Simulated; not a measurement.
# IrPt (R-3m): further runs

One crystal, IrPt, is run at these levels: r2SCAN; tasks: single point, equation of state.

Program: an electronic-structure code. These are calculated values, not measurements. Logs are shortened: lines on timing, memory, paths and dates and some standing lists are left out, and cuts for length are marked.

## Step 1: Starting point

Symmetry: R-3m, No. 166, trigonal system. Conventional cell: a = 2.785 Å, b = 2.785 Å, c = 13.499 Å, α = 90.00°, β = 90.00°, γ = 120.00°. Around Pt (site symmetry -3m) lie 6 Ir at 2.77 Å and 6 Pt at 2.78 Å. Ir (site symmetry -3m) is surrounded by 6 Pt at 2.77 Å and 6 Ir at 2.78 Å.

The cell comes from a database or a generator and needn't be the stable form of this composition.

## Step 2: Single point, r2SCAN, 14.20 Å³/atom (volume scaled by 0.94)

File input.yaml:

```yaml
crystal:
  lattice:
    - [1.3640000911, 0.7875058198, 4.4078405989]
    - [-1.3640000911, 0.7875058198, 4.4078405989]
    - [0.0, -1.5750116396, 4.4078405989]
  atoms:
    - { symbol: Pt, position: [0.5, 0.5, 0.5] }
    - { symbol: Ir, position: [0.0, 0.0, 0.0] }
hamiltonian:
  xc: r2scan
  pseudopotentials: { kind: paw }
kpoints:
  mp_grid: { grid: [11, 11, 11] }
scf:
  occupations: { method: fermi_dirac, width: 0.05 }
output:
  forces: true
  stress: true
  eigenvalues: true
```

Potentials or basis: built-in PAW.

The run is started by

```console
> dft run input.yaml --threads 2 --pin off --max-ram 5632MiB --backend cpu --events-out ev --progress --plain --runs-dir out
```

Standard output:

```text
Warning: RAYON_NUM_THREADS=2 ignored (pool sized by the plan → 2); use --threads N
basis.fft_grid_basis auto: the FFT boxes are laid along the combinations [[1, 0, -1], [0, 1, -1], [0, 0, 1]] of the cell's own vectors, 2.728, 2.728 and 4.681 Å long. The dense box has 20×20×36 points. Along the cell's own vectors, as sized, it would have 36×36×36, 3.24 times as many. Of the 12 symmetry operations that the crystal satisfies within crystal.symmetry.tolerance (time reversal apart; of a slab, those that keep its plane) the dense box along the cell's own vectors carries 12, and the one as laid loses 8 of those. basis.fft_grid_basis: typed keeps the cell's own vectors: state it where this run's energies or levels are differenced outside the engine with another run's, or held beside a run that keeps those vectors.
Engine: dft, x86_64-unknown-linux-gnu
Pseudopotentials: kind: paw
Pseudopotential: Pt, paw, valence charge 18, recommended cutoff 500 eV (meta_gga), Pt.paw
Pseudopotential: Ir, paw, valence charge 17, recommended cutoff 500 eV (meta_gga), Ir.paw
Functional definition: r2SCAN
  parameter k0 = 0.174
  parameter k1 = 0.065
  parameter a1 = 4.9479
  exchange = r2scan_x(k0 = k0, k1 = k1, a1 = a1)
  correlation = r2scan_c
Crystal: 2 atoms, lattice volume = 28.408 Å³
Basis set: ecut = 500 eV, 707 PW (Γ), FFT grids on a1−a3, a2−a3, a3, exchange–correlation on 80×80×144 points (64 copies of the dense FFT grid, shifted against one another)
Bands: 22, of which v1, the nominal top of the filled ones, is band 18 counted from 1 (17 counted from 0)
Symmetry: 12 space group operations
Space group: R-3m (ITA 166), of the structure as read, at distance tolerance 3.1e-5 Å
k-points: 146 of 1331
Non-local potential: Pt, projectors of the file, l = 0: 3, l = 1: 2, l = 2: 2, l = 3: 1
Non-local potential: Ir, projectors of the file, l = 0: 3, l = 1: 2, l = 2: 2, l = 3: 1
PAW form: soft (Blöchl's): semilocal exchange-correlation on the pseudo side does not see the compensation charge
PAW frozen core: Pt, regenerated for the run's functional (the file was generated under x = pbe(κ = 0.804, μ = 0.2195149727645171), c = pbe(β = 0.06672455060314922))
PAW frozen core: Ir, regenerated for the run's functional (the file was generated under x = pbe(κ = 0.804, μ = 0.2195149727645171), c = pbe(β = 0.06672455060314922))
PAW one-centre angular grid: Pt, 590 points (default); XC on 160 Gauss nodes
PAW one-centre angular grid: Ir, 590 points (default); XC on 160 Gauss nodes
Initial density: superposition of atomic densities (neutral atoms: chi_scale 0, normalization atom), corrected by the library's trained network
Initial wavefunctions: pseudopotential atomic-orbital guess
Functional: x = r2scan, c = r2scan; τ floored in thin density (d = 2e-4 eV/Å³)
SCF iter   1: F=—  HF=-24485.250786 eV  |F-HF|=—  |Δ(HF+E_count)|=         —  Δρ=1.40e-2  dr2=5.66e-2  dr2_τ=5.08e-2  ethr=1.77e-3  ⟨swp⟩=5.6  Hψ=13281  notcnv=0
preconditioner: auto → Kerker (q_TF=auto, 2.825 Å⁻¹)  [metal: Δε(μ)=0.002 eV  Ē_g=10.305 eV  σ=0.050 eV  W_gap=0.01  n_scr=14 (ndim 8)  ℏωp=30.4 eV  f_vac=0.000  D(μ)=3.04/eV (n_scr^D=36)]
SCF iter   2: F=—  HF=-24485.284257 eV  |F-HF|=—  |Δ(HF+E_count)|=   3.35e-2  Δρ=7.60e-3  dr2=1.07e-2  dr2_τ=3.80e-3  ethr=1.62e-4  ⟨swp⟩=2.5  Hψ=5922  notcnv=0
SCF iter   3: F=—  HF=-24485.284427 eV  |F-HF|=—  |Δ(HF+E_count)|=   1.70e-4  Δρ=3.79e-3  dr2=3.18e-3  dr2_τ=6.55e-4  ethr=3.06e-5  ⟨swp⟩=1.8  Hψ=4102  notcnv=0
SCF iter   4: F=—  HF=-24485.284715 eV  |F-HF|=—  |Δ(HF+E_count)|=   2.88e-4  Δρ=8.28e-4  dr2=1.11e-4  dr2_τ=1.68e-5  ethr=9.10e-6  ⟨swp⟩=2.2  Hψ=4301  notcnv=0
SCF iter   5: F=—  HF=-24485.284808 eV  |F-HF|=—  |Δ(HF+E_count)|=   9.27e-5  Δρ=2.66e-4  dr2=1.75e-5  dr2_τ=1.07e-6  ethr=3.18e-7  ⟨swp⟩=2.5  Hψ=5116  notcnv=0
SCF iter   6: F=—  HF=-24485.284832 eV  |F-HF|=—  |Δ(HF+E_count)|=   2.44e-5  Δρ=7.82e-5  dr2=9.28e-7  dr2_τ=1.19e-7  ethr=5.01e-8  ⟨swp⟩=2.0  Hψ=4615  notcnv=0
SCF iter   7: F=—  HF=-24485.284834 eV  |F-HF|=—  |Δ(HF+E_count)|=   1.75e-6  Δρ=1.75e-5  dr2=1.49e-7  dr2_τ=9.35e-9  ethr=2.65e-9  ⟨swp⟩=2.0  Hψ=4649  notcnv=0
SCF iter   8: F=-24485.284834 eV  HF=-24485.284834 eV  |F-HF|=2.02e-9  |Δ(HF+E_count)|=   5.93e-8  Δρ=3.70e-6  dr2=6.17e-9  dr2_τ=2.78e-10  ethr=2.86e-10  ⟨swp⟩=4.7  Hψ=11666  notcnv=0
SCF 1 converged in 8 iterations: F = -24485.284834 eV  dr2 = 6.17e-9
SCF converged after 8 iterations
Free energy (F): -24485.284834 eV
Harris-Foulkes:  -24485.284834 eV  (|F-HF|=2.02e-9)
Internal energy: -24485.260366 eV  (E = F + TS)
E sigma→0 (E₀):  -24485.272600 eV
Entropy (-TS):   -0.024468 eV (-12.234 meV/atom)
Fermi energy:    25.312321 eV
--- Per-component energies (eV) ---
  E_band       = -221.009393
  E_kinetic    = 1264.658453
  E_local      = -2461.967814  (includes V_loc(G=0)·N_el)
  E_nonlocal   = 275.735757
  E_hartree    = 934.504578
  E_xc         = -506.954646
  E_vxc        = -673.116598  (∫ρ·V_xc dr)
  E_paw        = -18729.784602  (= ΣΔE_a)
  E_vpaw       = -537.698002  (= ΣTr[D̂ρ^β])
  E_aug_tail   = 0.000144  (compensation charges beyond the density's cutoff)
  E_vtau       = 42.368650  (kinetic-family band-sum trace: ∫τ·v_τ [+ j·A + Jᵃ·Aᵃ] dr)
  E_ewald      = -5260.903848
  E_core_change = -0.548388  (= ΣΔE_core)
  E_smearing   = -0.024468  (= −TS)
  E_closure    = 0.000000  (closes the sum)
  Σ components = -24485.284834   (vs F -24485.284834, Δ=0.00e0)
--- Forces (eV/Å), atoms counted from 1 ---
  atom   1  Pt     0.00000000    -0.00000000     0.00000000
  atom   2  Ir    -0.00000000     0.00000000    -0.00000000
  max |Σ_I F_I| component: 8.41e-29 eV/Å
--- Stress (GPa, compression-positive) ---
       12.285084       0.000000       0.000000
        0.000000      12.285084      -0.000000
        0.000000      -0.000000      14.338348
  P = ⅓ Tr σ = 12.9695 GPa (129.695 kbar)
--- Band table (eV; the first three rows and the last of 146) ---
  k-point 0: bands = ["-75.8219", "-69.3693", "-29.5950", "-29.1771", "-29.1771", "-25.6017", "-25.3385", "-25.3385", "13.9184", "16.9563", "20.7385", "20.7385", "21.1581", "21.1581", "21.1851", "23.6179", "23.6179", "24.7380", "25.8688", "25.8688", "32.6015", "39.5558"]
  k-point 1: bands = ["-75.8193", "-69.3656", "-29.5878", "-29.2148", "-29.1862", "-25.5983", "-25.3891", "-25.3507", "14.2594", "17.2540", "20.5336", "20.9142", "20.9592", "21.3295", "21.3339", "23.2480", "23.5933", "23.6932", "25.7290", "27.4278", "32.5328", "40.1584"]
  k-point 2: bands = ["-75.8125", "-69.3556", "-29.5683", "-29.3152", "-29.2107", "-25.5893", "-25.5234", "-25.3831", "15.2125", "18.0225", "20.0672", "20.3496", "21.4972", "21.6249", "21.8237", "22.0804", "23.0229", "23.9974", "25.3692", "29.2613", "32.7438", "40.8063"]
  k-point 145: bands = ["-75.8192", "-69.3658", "-29.5613", "-29.2152", "-29.1858", "-25.6373", "-25.3889", "-25.3516", "16.4116", "16.6457", "20.0729", "20.4249", "21.2432", "21.3745", "21.8275", "22.1794", "22.9565", "23.2958", "24.5631", "24.8997", "39.6737", "40.3499"]
```

Wall time 6.9 s (2 threads of Intel Xeon Platinum 8259CL at 2.50GHz (Skylake/Cascade Lake), shared host); peak memory 0.52 GiB.

Results:

```yaml
Free_energy: -24485.2848 eV
Pressure: 13.0 GPa
Band_gap_on_the_k_mesh: none (metal or under the smearing width)
```

Caveat: the PAW data sets come from PBE, with cores solved anew for the run's functional, which leaves a small shift of forces and pressure.

## Step 3: Single point, r2SCAN, 14.51 Å³/atom (volume scaled by 0.96)

input.yaml, as its differences from that of step 2:

```diff
@@ -2,5 +2,5 @@
   lattice:
-    - [1.3640000911, 0.7875058198, 4.4078405989]
-    - [-1.3640000911, 0.7875058198, 4.4078405989]
-    - [0.0, -1.5750116396, 4.4078405989]
+    - [1.3736060421, 0.7930518181, 4.4388827526]
+    - [-1.3736060421, 0.7930518181, 4.4388827526]
+    - [0.0, -1.5861036364, 4.4388827526]
   atoms:
```

Potentials or basis: built-in PAW.

The run is started by

```console
> dft run input.yaml --threads 2 --pin off --max-ram 5632MiB --backend cpu --events-out ev --progress --plain --runs-dir out
```

Wall time 8 s (2 threads of Intel Xeon Platinum 8259CL at 2.50GHz (Skylake/Cascade Lake), shared host); peak memory 0.54 GiB.

It converged, with:

| Property | Result |
| --- | --- |
| Free energy | -24485.3188 eV |
| Pressure | 5.2 GPa |
| Band gap on the k mesh | none (metal or under the smearing width) |

Caveat: the PAW data sets come from PBE, with cores solved anew for the run's functional, which leaves a small shift of forces and pressure.

## Step 4: Single point, r2SCAN, 14.81 Å³/atom (volume scaled by 0.98)

input.yaml, as its differences from that of step 3:

```diff
@@ -2,5 +2,5 @@
   lattice:
-    - [1.3736060421, 0.7930518181, 4.4388827526]
-    - [-1.3736060421, 0.7930518181, 4.4388827526]
-    - [0.0, -1.5861036364, 4.4388827526]
+    - [1.3830794865, 0.7985213138, 4.4694967045]
+    - [-1.3830794865, 0.7985213138, 4.4694967045]
+    - [0.0, -1.5970426278, 4.4694967045]
   atoms:
@@ -19 +19,5 @@
   eigenvalues: true
+  write_density: true
+  write_potential: true
+  elf: true
+  volumetric_format: npy
```

The run is started by

```console
> dft run input.yaml --threads 2 --pin off --max-ram 5632MiB --backend cpu --events-out ev --progress --plain --runs-dir out
```

Wall time 9.3 s (2 threads of Intel Xeon Platinum 8259CL at 2.50GHz (Skylake/Cascade Lake), shared host); peak memory 0.52 GiB.

The run converged. Its results:

- Free energy: -24485.3253 eV
- Pressure: -1.6 GPa
- Band gap on the k mesh: none (metal or under the smearing width)

Caveat: the PAW data sets come from PBE, with cores solved anew for the run's functional, which leaves a small shift of forces and pressure.

## Step 5: Single point, r2SCAN, 15.11 Å³/atom

File input.yaml:

```yaml
crystal:
  lattice:
    - [1.3924249017, 0.8039168918, 4.4996969227]
    - [-1.3924249017, 0.8039168918, 4.4996969227]
    - [0.0, -1.6078337837, 4.4996969227]
  atoms:
    - { symbol: Pt, position: [0.5, 0.5, 0.5] }
    - { symbol: Ir, position: [0.0, 0.0, 0.0] }
hamiltonian:
  xc: r2scan
  pseudopotentials: { kind: paw }
kpoints:
  mp_grid: { grid: [11, 11, 11] }
scf:
  occupations: { method: fermi_dirac, width: 0.05 }
output:
  forces: true
  stress: true
  eigenvalues: true
```

The run is started by

```console
> dft run input.yaml --threads 2 --pin off --max-ram 5632MiB --backend cpu --events-out ev --progress --plain --runs-dir out
```

It took 7 s on 2 threads of Intel Xeon Platinum 8259CL at 2.50GHz (Skylake/Cascade Lake), shared host; peak memory 0.54 GiB.

Results (log left out):

```yaml
Free_energy: -24485.3075 eV
Pressure: -7.7 GPa
Band_gap_on_the_k_mesh: none (metal or under the smearing width)
```

Caveat: the PAW data sets come from PBE, with cores solved anew for the run's functional, which leaves a small shift of forces and pressure.

## Step 6: Single point, r2SCAN, 15.41 Å³/atom (volume scaled by 1.02)

input.yaml, as its differences from that of step 5:

```diff
@@ -2,5 +2,5 @@
   lattice:
-    - [1.3924249017, 0.8039168918, 4.4996969227]
-    - [-1.3924249017, 0.8039168918, 4.4996969227]
-    - [0.0, -1.6078337837, 4.4996969227]
+    - [1.4016465274, 0.8092409999, 4.5294971085]
+    - [-1.4016465274, 0.8092409999, 4.5294971085]
+    - [0.0, -1.6184819999, 4.5294971085]
   atoms:
```

Potentials or basis: built-in PAW.

The run is started by

```console
> dft run input.yaml --threads 2 --pin off --max-ram 5632MiB --backend cpu --events-out ev --progress --plain --runs-dir out
```

It took 7.3 s on 2 threads of Intel Xeon Platinum 8259CL at 2.50GHz (Skylake/Cascade Lake), shared host; peak memory 0.54 GiB.

Results (log left out):

| Item | Value |
| --- | --- |
| Free energy | -24485.2684 eV |
| Pressure | -12.9 GPa |
| Band gap on the k mesh | none (metal or under the smearing width) |

Caveat: the PAW data sets come from PBE, with cores solved anew for the run's functional, which leaves a small shift of forces and pressure.

## Step 7: Single point, r2SCAN, 15.72 Å³/atom (volume scaled by 1.04)

input.yaml, as its differences from that of step 6:

```diff
@@ -2,5 +2,5 @@
   lattice:
-    - [1.4016465274, 0.8092409999, 4.5294971085]
-    - [-1.4016465274, 0.8092409999, 4.5294971085]
-    - [0.0, -1.6184819999, 4.5294971085]
+    - [1.4107483833, 0.8144959588, 4.5589102516]
+    - [-1.4107483833, 0.8144959588, 4.5589102516]
+    - [0.0, -1.6289919177, 4.5589102516]
   atoms:
```

The run is started by

```console
> dft run input.yaml --threads 2 --pin off --max-ram 5632MiB --backend cpu --events-out ev --progress --plain --runs-dir out
```

Run time: 8.3 s. Hardware: 2 threads of Intel Xeon Platinum 8259CL at 2.50GHz (Skylake/Cascade Lake), shared host; peak memory 0.54 GiB.

It converged, with:

```
Free energy            : -24485.2107 eV
Pressure               : -17.6 GPa
Band gap on the k mesh : none (metal or under the smearing width)
```

Caveat: the PAW data sets come from PBE, with cores solved anew for the run's functional, which leaves a small shift of forces and pressure.

## Step 8: Single point, r2SCAN, 16.02 Å³/atom (volume scaled by 1.06)

input.yaml, as its differences from that of step 7:

```diff
@@ -2,5 +2,5 @@
   lattice:
-    - [1.4107483833, 0.8144959588, 4.5589102516]
-    - [-1.4107483833, 0.8144959588, 4.5589102516]
-    - [0.0, -1.6289919177, 4.5589102516]
+    - [1.419734284, 0.819683971, 4.5879486794]
+    - [-1.419734284, 0.819683971, 4.5879486794]
+    - [0.0, -1.6393679422, 4.5879486794]
   atoms:
```

The run is started by

```console
> dft run input.yaml --threads 2 --pin off --max-ram 5632MiB --backend cpu --events-out ev --progress --plain --runs-dir out
```

It took 7.1 s on 2 threads of Intel Xeon Platinum 8259CL at 2.50GHz (Skylake/Cascade Lake), shared host; peak memory 0.54 GiB.

The run converged. Its results:

```yaml
Free_energy: -24485.1365 eV
Pressure: -21.6 GPa
Band_gap_on_the_k_mesh: none (metal or under the smearing width)
```

Caveat: the PAW data sets come from PBE, with cores solved anew for the run's functional, which leaves a small shift of forces and pressure.

## Step 9: Equation of state, r2SCAN

Potentials or basis: built-in PAW.

This step only gathers the single runs of the series.

Results:

* Equilibrium volume: 14.73 Å³/atom
* Bulk modulus at fixed shape and positions: 323 GPa
* Pressure derivative of the bulk modulus: 5.3

Energy against volume, from the lowest point:
| volume (Å³/atom) | energy (meV/atom) |
| --- | --- |
| 14.204 | 20.21 |
| 14.506 | 3.23 |
| 14.809 | 0.00 |
| 15.111 | 8.89 |
| 15.413 | 28.41 |
| 15.715 | 57.29 |
| 16.017 | 94.36 |

Caveat: the cell was scaled at fixed shape and fractional positions, which overstates the stiffness of a crystal with free parameters, most of all of layers and chains; the PAW data sets were made with another functional, which shifts forces and pressure a little.
